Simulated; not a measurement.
Input of a run:

input.yaml

```yaml
crystal:
  lattice:
    - [0.0, 2.9, 2.9]
    - [2.9, 0.0, 2.9]
    - [2.9, 2.9, 0.0]
  atoms:
    - { symbol: Sn, position: [0.5, 0.5, 0.5] }
    - { symbol: S, position: [0.0, 0.0, 0.0] }
hamiltonian:
  xc: blyp
  pseudopotentials: { kind: paw }
  dispersion: d4
kpoints:
  mp_grid: { grid: [8, 8, 8] }
scf:
  occupations: { method: fermi_dirac, width: 0.05 }
output:
  forces: true
  stress: true
  eigenvalues: true
relax:
  f_tol: 0.01
  max_steps: 40
  cell: { stress_tol: 0.05 }
```

Potentials or basis: built-in PAW.

The run is started by

```console
$ dft run input.yaml --threads 2 --pin off --max-ram 5632MiB --backend cpu --events-out ev --progress --plain --runs-dir out
```

(1) Estimate the space group after relaxing (to 0.05 Å).

(2) Estimate the relaxed cell.

(3) Predict the relaxed volume.

(4) Estimate the band gap on the k mesh.

Results:

(1) Fm-3m (No. 225).

(2) a = 4.234 Å, b = 4.234 Å, c = 4.234 Å, α = 60.00°, β = 60.00°, γ = 60.00°.

(3) 26.84 Å³/atom.

(4) 0.01 eV, direct.

Caveat: the plane-wave basis is chosen anew once the cell has moved, so the energies of steps on either side of that aren't comparable; spin-orbit coupling is left out, which moves the levels of the heavy elements; the volume moved by +10 % from the deposited cell, more than functionals usually miss; the PAW data sets come from PBE, with cores solved anew for the run's functional, which leaves a small shift of forces and pressure.

The BLYP+D4 cell relaxation behind this (2 atoms in its input) took 10 s on 2 threads of Arm Neoverse V1, with a peak memory of 0.32 GiB. The host was shared, so the time is rough. The program was a development build.
